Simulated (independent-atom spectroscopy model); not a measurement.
# NaNbS₂: calculated X-ray and electron spectroscopy data

Density 4.197 g/cm³ (from a cell in the Crystallography Open Database); formula mass 180 g/mol; mass fractions Na 12.8 %, Nb 51.6 %, S 35.6 %.

**Photoelectron survey.** Simulated without chemical shifts from Dirac-Slater cross sections, dipole angular factors and TPP-2M paths; analyser transmission is flat. The TPP-2M gap parameter is set to 0, which shortens the paths if the solid is an insulator. Listed are full shells bound by more than 14 eV, with kinetic energy above 150 eV and area above 1 % of the strongest (a doublet is listed only if both partners pass the cuts on binding and kinetic energy, and then whole if its stronger partner passes 1 %); Auger lines and the 2s levels of N, O and F are left out, and shallow levels are bands in real solids.

Conditions: photon energy 1486.7 eV, 54.7° between source and analyser.

| binding energy (eV) | assignment | relative intensity |
| --- | --- | --- |
| 30.5 | Na 2p | 4.2 |
| 30.8 | Nb 4p3/2 | 16.7 |
| 32.6 | Nb 4p1/2 | 8.7 |
| 56.4 | Nb 4s | 8.7 |
| 63.5 | Na 2s | 9.1 |
| 162.5 | S 2p3/2 | 44.7 |
| 163.6 | S 2p1/2 | 22.8 |
| 202.3 | Nb 3d5/2 | 95.2 |
| 205.0 | Nb 3d3/2 | 65.5 |
| 230.9 | S 2s | 56.4 |
| 360.6 | Nb 3p3/2 | 100.0 |
| 376.1 | Nb 3p1/2 | 50.6 |
| 466.6 | Nb 3s | 37.7 |
| 1070.8 | Na 1s | 75.2 |

**X-ray optical constants.** With n = 1 − δ + iβ, δ and β are computed by summing Henke factors over the formula unit; they are rough near edges. The attenuation length counts photoabsorption alone, and no critical angle is given where β exceeds 0.3 δ.

| hν (eV) | δ | β | attenuation length (μm) | critical angle (°) |
| --- | --- | --- | --- | --- |
| 87.3 | 3.453e-02 | 1.391e-02 | 0.0813 | – |
| 142 | 1.067e-02 | 4.513e-03 | 0.154 | – |
| 942 | 8.028e-04 | 1.789e-04 | 0.585 | 2.30 |
| 1253.6 | 4.627e-04 | 8.781e-05 | 0.896 | 1.74 |
| 1740 | 2.367e-04 | 2.706e-05 | 2.10 | 1.25 |
| 2984.3 | 8.529e-05 | 2.156e-05 | 1.53 | 0.748 |
| 6403.8 | 2.009e-05 | 1.321e-06 | 11.7 | 0.363 |
| 12398.4 | 5.268e-06 | 1.069e-07 | 74.4 | 0.186 |
| 17479.3 | 2.603e-06 | 2.874e-08 | 196 | 0.131 |

The total electron density is 1.18 per Å³.

**Photon attenuation.** Calculated by the mixture rule from the Elam, Ravel and Sieber tables (narrow beam).

| hν (keV) | μ/ρ (cm²/g) | half-value layer (mm) | photo (%) | coherent (%) | incoherent (%) |
| --- | --- | --- | --- | --- | --- |
| 5 | 404.4 | 0.00408 | 99.3 | 0.6 | 0.0 |
| 5.26 | 353.1 | 0.00468 | 99.3 | 0.7 | 0.0 |
| 10 | 61.34 | 0.0269 | 97.5 | 2.4 | 0.1 |
| 15 | 19.91 | 0.0830 | 94.9 | 4.6 | 0.5 |
| 17.48 | 13.01 | 0.127 | 93.4 | 5.7 | 0.9 |
| 40 | 6.716 | 0.246 | 94.7 | 3.3 | 2.0 |
| 59.54 | 2.301 | 0.718 | 89.1 | 5.0 | 5.9 |
| 128 | 0.3715 | 4.45 | 58.5 | 8.1 | 33.5 |
| 356 | 0.1077 | 15.3 | 10.4 | 4.0 | 85.6 |
| 554 | 0.08277 | 20.0 | 4.2 | 2.2 | 93.6 |

**Electron mean free paths.** Computed with TPP-2M (inelastic) and free-atom Dirac partial waves (elastic, transport); the effective attenuation length for overlayers is L = λ(1 − 0.738 ω) with albedo ω = λ/(λ + λ_tr). The TPP-2M gap parameter is set to 0, which shortens the paths if the solid is an insulator. Both formulas are extrapolated above 2 keV.

TPP-2M valence count per formula unit: 18; free-electron plasmon energy 18.7 eV.

| energy (eV) | inelastic λ (nm) | elastic (nm) | transport (nm) | albedo | attenuation length (nm) |
| --- | --- | --- | --- | --- | --- |
| 100 | 0.512 | 0.291 | 0.756 | 0.404 | 0.359 |
| 1200 | 2.44 | 1.26 | 10.4 | 0.190 | 2.10 |
| 1400 | 2.75 | 1.39 | 12.8 | 0.177 | 2.39 |
| 3000 | 5.07 | 2.31 | 38.4 | 0.117 | 4.64 |
| 5000 | 7.74 | 3.33 | 84.0 | 0.084 | 7.26 |
| 6560 | 9.73 | 4.10 | 130 | 0.070 | 9.22 |
| 10000 | 13.9 | 5.63 | 254 | 0.052 | 13.4 |
